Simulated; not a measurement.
# ScCuO2 (database structure): how the settings move a single-point run

Question: which choices in the input matter for ScCuO2 (database structure)?

Program: an electronic-structure code. Level of theory: reference: DFT r2SCAN, plane waves, PAW, scalar-relativistic, no spin polarisation. These are calculated values, not measurements.

1 further run of the same task is left out (it didn't finish).

## (1) The starting structure

The structure is hexagonal, space group P6_3/mmc (No. 194). Conventional cell: a = 3.213 Å, b = 3.213 Å, c = 11.383 Å, α = 90.00°, β = 90.00°, γ = 120.00°. Cu (site symmetry -6m2) has 2 O at 1.83 Å as nearest neighbours. Sc (site symmetry -3m) has 6 O at 2.12 Å as nearest neighbours. O (site symmetry 3m) has 1 Cu at 1.83 Å and 3 Sc at 2.12 Å as nearest neighbours.

As a file:

```
CELL_PARAMETERS angstrom
3.21308 0.00000 0.00000
-1.60654 2.78261 0.00000
0.00000 0.00000 11.38340
ATOMIC_POSITIONS crystal
Cu 0.33330 0.66670 0.25000
Cu 0.66660 0.33330 0.75000
Sc 0.00000 0.00000 0.00000
Sc 0.00000 0.00000 0.50000
O 0.33330 0.66670 0.08955
O 0.66660 0.33330 0.58955
O 0.33330 0.66670 0.41045
O 0.66670 0.33340 0.91045
```

## (2) Baseline

File input.yaml:

```yaml
crystal:
  lattice:
    - [3.21308487, 0.0, 0.0]
    - [-1.60654243, 2.78261394, 0.0]
    - [0.0, 0.0, 11.38339799]
  atoms:
    - { symbol: Cu, position: [0.3333, 0.6667, 0.25] }
    - { symbol: Cu, position: [0.6666, 0.3333, 0.75] }
    - { symbol: Sc, position: [0.0, 0.0, 0.0] }
    - { symbol: Sc, position: [0.0, 0.0, 0.5] }
    - { symbol: O, position: [0.3333, 0.6667, 0.08955] }
    - { symbol: O, position: [0.6666, 0.3333, 0.58955] }
    - { symbol: O, position: [0.3333, 0.6667, 0.41045] }
    - { symbol: O, position: [0.6667, 0.3334, 0.91045] }
  symmetry: { tolerance: 0.0003 }
kpoints:
  mp_grid: { grid: [6, 6, 2], shift: [0, 0, 0] }
magnetization:
  spin_polarized: false
scf:
  occupations: { method: gaussian, width: 0.2192 }
hamiltonian:
  pseudopotentials: { kind: paw }
  xc: r2scan
basis:
  ecutwfc: 500
output:
  forces: true
  stress: true
  eigenvalues: true
```

Run with:

```
$ dft run input.yaml --threads 1 --pin off --max-ram 2560MiB --backend cpu --events-out ev --progress --plain --runs-dir out
```

Log, shortened:

```text
Warning: the atoms were moved onto the symmetric positions of the space group found under crystal.symmetry.tolerance 3.0e-4 (fractional; no operation is sought that the atoms, as they stand in a round, miss by more than twice it, and no atom is moved by as much as it), and the run uses [...]
Warning: RAYON_NUM_THREADS=1 ignored (pool sized by the plan → 1); use --threads N
[...]
Pseudopotentials: kind: paw
Pseudopotential: Cu, paw, valence charge 19, recommended cutoff 500 eV (meta_gga), Cu.paw
Pseudopotential: Sc, paw, valence charge 11, recommended cutoff 500 eV (meta_gga), Sc.paw
Pseudopotential: O, paw, valence charge 6, recommended cutoff 500 eV (meta_gga), O.paw
Functional definition: r2SCAN
[...]
Crystal: 8 atoms, lattice volume = 101.776 Å³
Basis set: ecut = 500 eV, 2555 PW (Γ), exchange–correlation on 96×96×360 points (64 copies of the dense FFT grid, shifted against one another)
Bands: 51, of which v1, the nominal top of the filled ones, is band 42 counted from 1 (41 counted from 0)
Symmetry: 24 space group operations
Space group: P63/mmc (ITA 194), of the structure as read, at distance tolerance 1.4e-3 Å
k-points: 14 of 72
[...]
SCF iter   1: F=—  HF=-19828.297527 eV  |F-HF|=—  |Δ(HF+E_count)|=         —  Δρ=2.65e-2  dr2=5.43e-1  dr2_τ=3.06e-1  ethr=1.77e-3  ⟨swp⟩=5.2  Hψ=2309  notcnv=0
[...]
SCF iter   8: F=-19828.362383 eV  HF=-19828.362383 eV  |F-HF|=1.34e-8  |Δ(HF+E_count)|=   5.57e-7  Δρ=8.12e-6  dr2=8.17e-8  dr2_τ=3.12e-9  ethr=1.19e-10  ⟨swp⟩=6.6  Hψ=2825  notcnv=0
[...]
SCF converged after 8 iterations
Free energy (F): -19828.362383 eV
[...]
E sigma→0 (E₀):  -19828.362383 eV
Fermi energy:    10.681291 eV
[...]
--- Forces (eV/Å), atoms counted from 1 ---
  atom   1  Cu     0.00000000    -0.00000000     0.00000000
  atom   2  Cu    -0.00000000     0.00000000     0.00000000
  atom   3  Sc     0.00000000     0.00000000     0.00000000
  atom   4  Sc     0.00000000     0.00000000     0.00000000
  atom   5  O      0.00000000    -0.00000000     0.05013791
  atom   6  O      0.00000000     0.00000000     0.05013791
  atom   7  O     -0.00000000    -0.00000000    -0.05013791
  atom   8  O     -0.00000000     0.00000000    -0.05013791
[...]
--- Stress (GPa, compression-positive) ---
        0.084071       0.000000       0.000000
        0.000000       0.084071       0.000000
        0.000000       0.000000      -1.047431
  P = ⅓ Tr σ = -0.2931 GPa (-2.931 kbar)
--- Band table (eV; the first three rows and the last of 14) ---
[...]
```

It took 6.6 s on 1 thread of AMD EPYC 9R14 (Zen 4), shared host; peak memory 0.69 GiB.

## (3) Changed: dispersion d3bjatm

Edit input.yaml of step 2 so:

```diff
@@ -24,2 +24,3 @@
   xc: r2scan
+  dispersion: d3bjatm
 basis:
```

Run with:

```
$ dft run input.yaml --threads 1 --pin off --max-ram 2560MiB --backend cpu --events-out ev --progress --plain --runs-dir out
```

Log, shortened:

```text
Warning: the atoms were moved onto the symmetric positions of the space group found under crystal.symmetry.tolerance 3.0e-4 (fractional; no operation is sought that the atoms, as they stand in a round, miss by more than twice it, and no atom is moved by as much as it), and the run uses [...]
Warning: RAYON_NUM_THREADS=1 ignored (pool sized by the plan → 1); use --threads N
[...]
[... 5 set-up lines as earlier in the session ...]
[...]
Crystal: 8 atoms, lattice volume = 101.776 Å³
Basis set: ecut = 500 eV, 2555 PW (Γ), exchange–correlation on 96×96×360 points (64 copies of the dense FFT grid, shifted against one another)
Bands: 51, of which v1, the nominal top of the filled ones, is band 42 counted from 1 (41 counted from 0)
[... 1 set-up line as earlier in the session ...]
[...]
SCF iter   8: F=-19829.201348 eV  HF=-19829.201348 eV  |F-HF|=1.34e-8  |Δ(HF+E_count)|=   5.57e-7  Δρ=8.12e-6  dr2=8.17e-8  dr2_τ=3.12e-9  ethr=1.19e-10  ⟨swp⟩=6.6  Hψ=2825  notcnv=0
[...]
SCF converged after 8 iterations
Free energy (F): -19829.201348 eV
[...]
E sigma→0 (E₀):  -19829.201348 eV
Fermi energy:    10.681291 eV
[...]
--- Forces (eV/Å), atoms counted from 1 ---
  atom   1  Cu    -0.00000000    -0.00000000     0.00000000
  atom   2  Cu     0.00000000     0.00000000     0.00000000
  atom   3  Sc     0.00000000     0.00000000    -0.00000000
  atom   4  Sc    -0.00000000     0.00000000     0.00000000
  atom   5  O      0.00000000    -0.00000000     0.05077333
  atom   6  O     -0.00000000    -0.00000000     0.05077333
  atom   7  O     -0.00000000     0.00000000    -0.05077333
  atom   8  O     -0.00000000    -0.00000000    -0.05077333
[...]
--- Stress (GPa, compression-positive) ---
       -1.032581       0.000000       0.000000
       -0.000000      -1.032581       0.000000
        0.000000       0.000000      -2.185833
  P = ⅓ Tr σ = -1.4170 GPa (-14.170 kbar)
--- Band table (eV; the first three rows and the last of 14) ---
[...]
```

It took 6.2 s on 1 thread of AMD EPYC 9R14 (Zen 4), shared host; peak memory 0.69 GiB.

The energy moves by -104.9 meV/atom, nearly all of it the dispersion term itself (-104.9 meV/atom); that offset belongs to the model and is no gain or loss of stability; the pressure goes from -0.3 to -1.4 GPa.

## (4) Changing settings: preconditioner kerker_dos, ecutwfc 500 eV

Edit input.yaml of step 2 so:

```diff
@@ -21,2 +21,3 @@
   occupations: { method: gaussian, width: 0.2192 }
+  mixing: { preconditioner: kerker_dos }
 hamiltonian:
@@ -25,3 +26,3 @@
 basis:
-  ecutwfc: 500
+  ecutwfc: "500 eV"
 output:
```

Run with:

```
$ dft run input.yaml --threads 1 --pin off --max-ram 2560MiB --backend cpu --events-out ev --progress --plain --runs-dir out
```

Log, shortened:

```text
Warning: the atoms were moved onto the symmetric positions of the space group found under crystal.symmetry.tolerance 3.0e-4 (fractional; no operation is sought that the atoms, as they stand in a round, miss by more than twice it, and no atom is moved by as much as it), and the run uses [...]
Warning: RAYON_NUM_THREADS=1 ignored (pool sized by the plan → 1); use --threads N
[...]
[... 5 set-up lines as earlier in the session ...]
[...]
Crystal: 8 atoms, lattice volume = 101.776 Å³
Basis set: ecut = 500 eV, 2555 PW (Γ), exchange–correlation on 96×96×360 points (64 copies of the dense FFT grid, shifted against one another)
Bands: 51, of which v1, the nominal top of the filled ones, is band 42 counted from 1 (41 counted from 0)
[... 1 set-up line as earlier in the session ...]
[...]
SCF iter   8: F=-19828.362383 eV  HF=-19828.362383 eV  |F-HF|=2.49e-8  |Δ(HF+E_count)|=   5.55e-7  Δρ=9.09e-6  dr2=5.33e-8  dr2_τ=3.29e-9  ethr=1.19e-10  ⟨swp⟩=6.1  Hψ=2825  notcnv=0
[...]
SCF converged after 8 iterations
Free energy (F): -19828.362383 eV
[...]
E sigma→0 (E₀):  -19828.362383 eV
Fermi energy:    10.681417 eV
[...]
--- Forces (eV/Å), atoms counted from 1 ---
  atom   1  Cu     0.00000000    -0.00000000     0.00000000
  atom   2  Cu    -0.00000000     0.00000000     0.00000000
  atom   3  Sc     0.00000000    -0.00000000     0.00000000
  atom   4  Sc     0.00000000     0.00000000     0.00000000
  atom   5  O     -0.00000000     0.00000000     0.05022848
  atom   6  O      0.00000000     0.00000000     0.05022848
  atom   7  O     -0.00000000    -0.00000000    -0.05022848
  atom   8  O      0.00000000     0.00000000    -0.05022848
[...]
--- Stress (GPa, compression-positive) ---
        0.083712      -0.000000       0.000000
        0.000000       0.083712       0.000000
        0.000000       0.000000      -1.048014
  P = ⅓ Tr σ = -0.2935 GPa (-2.935 kbar)
--- Band table (eV; the first three rows and the last of 14) ---
[...]
```

Wall time 5.9 s (1 thread of AMD EPYC 9R14 (Zen 4), shared host); peak memory 0.68 GiB.

Energy and cycle count are those of the reference, so the change (mixing) left the result and the number of cycles as they were.

## (5) Variant: mp_grid.grid [5, 5, 2], spin_polarized true, chi_scale 0.0

Edit input.yaml of step 2 so:

```diff
@@ -16,7 +16,8 @@
 kpoints:
-  mp_grid: { grid: [6, 6, 2], shift: [0, 0, 0] }
+  mp_grid: { grid: [5, 5, 2], shift: [0, 0, 0] }
 magnetization:
-  spin_polarized: false
+  spin_polarized: true
 scf:
   occupations: { method: gaussian, width: 0.2192 }
+  initial_density: { chi_scale: 0.0 }
 hamiltonian:
@@ -30 +31,5 @@
   eigenvalues: true
+  write_density: true
+  write_potential: true
+  elf: true
+  volumetric_format: npy
```

Run with:

```
$ dft run input.yaml --threads 1 --pin off --max-ram 2560MiB --backend cpu --events-out ev --progress --plain --runs-dir out
```

Log, shortened:

```text
Warning: the atoms were moved onto the symmetric positions of the space group found under crystal.symmetry.tolerance 3.0e-4 (fractional; no operation is sought that the atoms, as they stand in a round, miss by more than twice it, and no atom is moved by as much as it), and the run uses [...]
Warning: RAYON_NUM_THREADS=1 ignored (pool sized by the plan → 1); use --threads N
band count auto-derived: 52 (N_el = 84.0; filled up to band 42; 51 by the electrons, moments and atoms)
[...]
[... 5 set-up lines as earlier in the session ...]
[...]
Crystal: 8 atoms, lattice volume = 101.776 Å³
Basis set: ecut = 500 eV, 2555 PW (Γ), exchange–correlation on 96×96×360 points (64 copies of the dense FFT grid, shifted against one another)
[...]
Spin contamination: 0.0000 ħ² per cell (⟨S²⟩ above its minimum at these occupations)
Per-site moments (μB) at R_I (Å): [(0.0, 0.7534173105918939), (0.0, 0.7534173105918938), (0.0, 0.8731415959662803), (0.0, 0.8731415959662803), (0.0, 0.7534173105918939), (0.0, 0.7534173105918941), (0.0, 0.7534173105918939), (0.0, 0.7534173105918938)]
Free energy (F): -19828.362675 eV
[...]
E sigma→0 (E₀):  -19828.362675 eV
Fermi energy:    10.718213 eV
[...]
--- Forces (eV/Å), atoms counted from 1 ---
  atom   1  Cu    -0.00000000    -0.00000000     0.00000000
  atom   2  Cu     0.00000000     0.00000000     0.00000000
  atom   3  Sc     0.00000000     0.00000000    -0.00000000
  atom   4  Sc    -0.00000000     0.00000000     0.00000000
  atom   5  O      0.00000000    -0.00000000     0.04982671
  atom   6  O     -0.00000000    -0.00000000     0.04982671
  atom   7  O      0.00000000    -0.00000000    -0.04982671
  atom   8  O      0.00000000    -0.00000000    -0.04982671
[...]
--- Stress (GPa, compression-positive) ---
        0.075283      -0.000000       0.000000
        0.000000       0.075283       0.000000
        0.000000       0.000000      -1.065768
  P = ⅓ Tr σ = -0.3051 GPa (-3.051 kbar)
--- Band table (eV; the first three rows and the last of 20) ---
[...]
```

Run time: 11 s. Hardware: 1 thread of AMD EPYC 9R14 (Zen 4), shared host; peak memory 0.74 GiB.

Changing the k-point mesh, spin polarisation and start moves the energy by 0.0 meV/atom, and the gap on the mesh goes from 2.58 to 2.68 eV. A gap read on a mesh depends on which points the mesh holds, and a coarse mesh shifts the density too.

## (6) Side by side

| run | ending | energy change | pressure (GPa) | gap (eV) | force (eV/Å) | cycles | time |
| --- | --- | --- | --- | --- | --- | --- | --- |
| reference | converged | 0 | -0.3 | 2.58 | 0.05 | 8 | 6.6 s |
| 1: dispersion d3bjatm | converged | -104.9 meV/atom (offset of the dispersion model) | -1.4 | 2.58 | 0.05 | 8 | 6.2 s |
| 2: preconditioner kerker_dos, ecutwfc 500 eV | converged | 0.0 meV/atom | -0.3 | 2.58 | 0.05 | 8 | 5.9 s |
| 3: mp_grid.grid [5, 5, 2], spin_polarized true, chi_scale 0.0 | converged | 0.0 meV/atom | -0.3 | 2.68 | 0.05 | 15 | 11 s |

Times don't compare one to one where runs were asked for different outputs or read a saved state (see the inputs); cycles may leave out searches for a lower state.

Residual by cycle in the longest SCF loop of each run; runs are numbered as in the table. The quantity is the density residual dr2, in eV.

| cycle | reference | run 1 | run 2 | run 3 |
| --- | --- | --- | --- | --- |
| 1 | 0.543 | 0.543 | 0.543 | 47.9 |
| 2 | 0.174 | 0.174 | 1.08 | 9.27 |
| 4 | 0.00263 | 0.00263 | 0.00187 | 4.35 |
| 5 | 2.3e-4 | 2.3e-4 | 7.6e-5 | 0.764 |
| 6 | 1.9e-5 | 1.9e-5 | 8.7e-6 | 0.403 |
| 7 | 9.9e-7 | 9.9e-7 | 5.7e-7 | 0.115 |
| 9 | - | - | - | 0.0327 |
| 10 | - | - | - | 0.00429 |
| 11 | - | - | - | 6.8e-4 |
| 12 | - | - | - | 1.4e-4 |
| 14 | - | - | - | 7.7e-7 |
| 15 | - | - | - | 6.7e-8 |

Of the converged runs whose energies compare with the reference's, none moves it noticeably.

These are semilocal Kohn-Sham gaps, which aren't the measured quantity. Such gaps usually fall short of the measured ones.
